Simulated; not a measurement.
The system is CaIrO3.

```
CELL_PARAMETERS angstrom
1.57330 -4.93450 0.00000
1.57330 4.93450 0.00000
0.00000 0.00000 7.30190
ATOMIC_POSITIONS crystal
Ir 0.00000 0.00000 0.00000
Ir 0.00000 0.00000 0.50000
Ca 0.75020 0.24980 0.25000
Ca 0.24980 0.75020 0.75000
O 0.62760 0.37240 0.55050
O 0.37240 0.62760 0.05050
O 0.37240 0.62760 0.44950
O 0.62760 0.37240 0.94950
O 0.07560 0.92440 0.25000
O 0.92440 0.07560 0.75000
```

* Program: an electronic-structure code
* Task: relaxation of cell and atoms
* Functional: r2SCAN
* Potentials or basis: built-in PAW
* Cutoff: 500 eV (not typed: the program's choice for these potentials)
* k mesh: 9 × 9 × 4
* Occupations: fermi-dirac, width 0.05 eV
* Spin: no spin polarisation

At the start: volume 11.34 Å³/atom.

**Question.** Where does the relaxation end?

**Answer.** It ends after 7 steps and the volume is 11.26 Å³/atom (-0.7 %); space group Cmcm (No. 63, to 0.05 Å).

Step by step:
| step | energy change (eV) | largest force (eV/Å) | volume (Å³) |
| --- | --- | --- | --- |
| 1 | 0.0000 | 0.2115 | 113.38 |
| 2 | -0.0184 | 0.1055 | 112.47 |
| 3 | -0.0281 | 0.0427 | 112.65 |
| 4 | -0.0284 | 0.0277 | 112.62 |
| 5 | -0.0286 | 0.0025 | 112.63 |
| 6 | -0.0286 | 0.0014 | 112.61 |
| 7 | -0.0282 | 0.0014 | 112.61 |

Final structure:
```xyz
10
Lattice="1.5871 -4.8824 0.0000 1.5871 4.8824 0.0000 0.0000 0.0000 7.2661" Properties=species:S:1:pos:R:3 pbc="T T T"
Ir    0.0000    0.0000    0.0000
Ir    0.0000    0.0000    3.6331
Ca    1.5871   -2.4590    1.8165
Ca    1.5871    2.4590    5.4496
O     1.5871   -1.2383    3.9887
O     1.5871    1.2383    0.3556
O     1.5871    1.2383    3.2774
O     1.5871   -1.2383    6.9105
O     1.5871    4.1499    1.8165
O     1.5871   -4.1499    5.4496
```

The cell as given is a measured one (11.34 Å³/atom); r2SCAN puts the equilibrium volume -0.7 % from it, thermal expansion not counted.

Caveat: the plane-wave basis is chosen anew once the cell has moved, so the energies of steps on either side of that aren't comparable; the PAW data sets come from PBE, with cores solved anew for the run's functional, which leaves a small shift of forces and pressure.

The r2SCAN cell relaxation behind this (10 atoms in its input) needed 80 s of wall time on 4 threads of Arm Neoverse V2, with a peak memory of 1.1 GiB. Launch command: `dft run input.yaml --threads 4 --pin off --max-ram 11264MiB --backend cpu --events-out ev --progress --plain --runs-dir out`. The host was shared with other jobs. The program was a development build.
